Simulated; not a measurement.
**LiCdPO₄: a run for the field gradients**

```yaml
crystal:
  lattice:
    - [10.713, 0.0, 0.0]
    - [0.0, 4.801, 0.0]
    - [0.0, 0.0, 6.284]
  atoms:
    - { symbol: Li, position: [0.9976, 0.4863, 0.0048] }
    - { symbol: Li, position: [0.0024, 0.5137, 0.5048] }
    - { symbol: Li, position: [0.5024, 0.9863, 0.5048] }
    - { symbol: Li, position: [0.4976, 0.0137, 0.0048] }
    - { symbol: Cd, position: [0.2156, 0.045, 0.25] }
    - { symbol: Cd, position: [0.7844, 0.955, 0.75] }
    - { symbol: Cd, position: [0.2844, 0.545, 0.75] }
    - { symbol: Cd, position: [0.7156, 0.455, 0.25] }
    - { symbol: P, position: [0.9107, 0.8954, 0.2475] }
    - { symbol: P, position: [0.0893, 0.1046, 0.7475] }
    - { symbol: P, position: [0.5893, 0.3954, 0.7475] }
    - { symbol: P, position: [0.4107, 0.6046, 0.2475] }
    - { symbol: O, position: [0.044, 0.7747, 0.2482] }
    - { symbol: O, position: [0.956, 0.2253, 0.7482] }
    - { symbol: O, position: [0.456, 0.2747, 0.7482] }
    - { symbol: O, position: [0.544, 0.7253, 0.2482] }
    - { symbol: O, position: [0.9067, 0.2114, 0.2509] }
    - { symbol: O, position: [0.0933, 0.7886, 0.7509] }
    - { symbol: O, position: [0.5933, 0.7114, 0.7509] }
    - { symbol: O, position: [0.4067, 0.2886, 0.2509] }
    - { symbol: O, position: [0.8414, 0.7751, 0.4471] }
    - { symbol: O, position: [0.1586, 0.2249, 0.9471] }
    - { symbol: O, position: [0.6586, 0.2751, 0.9471] }
    - { symbol: O, position: [0.3414, 0.7249, 0.4471] }
    - { symbol: O, position: [0.8475, 0.7536, 0.0556] }
    - { symbol: O, position: [0.1525, 0.2464, 0.5556] }
    - { symbol: O, position: [0.6525, 0.2536, 0.5556] }
    - { symbol: O, position: [0.3475, 0.7464, 0.0556] }
kpoints:
  mp_grid: { grid: [2, 4, 4] }
scf:
  occupations: { method: fermi_dirac, width: 0.02 }
hamiltonian:
  xc: pbe
  pseudopotentials: { kind: nc }
output:
  forces: true
  stress: true
  populations: true
  efg:
    quadrupole_moments_barn: { Li: -0.0401, O: -0.02558 }
    contact_densities: true
```

```sh
dft run input.yaml --threads 1 --pin off --max-ram 3072MiB --backend cpu --events-out ev --progress --plain --runs-dir out
```

Task: What happens when this input is run?

Result: The input was rejected before any iteration. The program says:

```
Error: output.efg without hamiltonian.pseudopotentials.kind: paw|paw_fr|all_electron or hamiltonian.pseudopotentials.kind: all_electron — the all-electron EFG reconstruction needs the PAW one-centre densities; drop the efg request, or set kind: paw (paw_fr under spin-orbit coupling) (under a functional that reads the kinetic-energy density, kind: paw is refused in some combinations and carries risks of its own in the rest: see hamiltonian.xc for the refusals and hamiltonian.pseudopotentials.kind for the risks, both in the input reference; kind: paw is refused beside gw.static_remainder)
```

Against a sound input the change was `hamiltonian.pseudopotentials`: {kind: paw} → {kind: nc}.

With the sound settings the run converges and gives V_zz (10²¹ V/m²) Li 0.071 (η 0.75), Cd 6.84 (η 0.46), P -1.91 (η 0.54), O13 8.05 (η 0.46), O17 7.96 (η 0.45), O21 8.69 (η 0.38), among others; a site carries the number of its first atom in the input. The calculated pressure of 7 GPa (PBE) comes partly from the unrelaxed atoms: it is 3.6 GPa once they are relaxed in the same cell. The largest force is 1.3 eV/Å, so the atoms aren't at the calculated equilibrium and relaxing them would move these values. Without spin–orbit coupling (the program notes it for Cd) the gradients can shift by some per cent, and by up to a factor of two, as the program warns. With these PAW files V_zz is typically within 2 to 3 % of all-electron values, but misses above 10 % occur on Li.
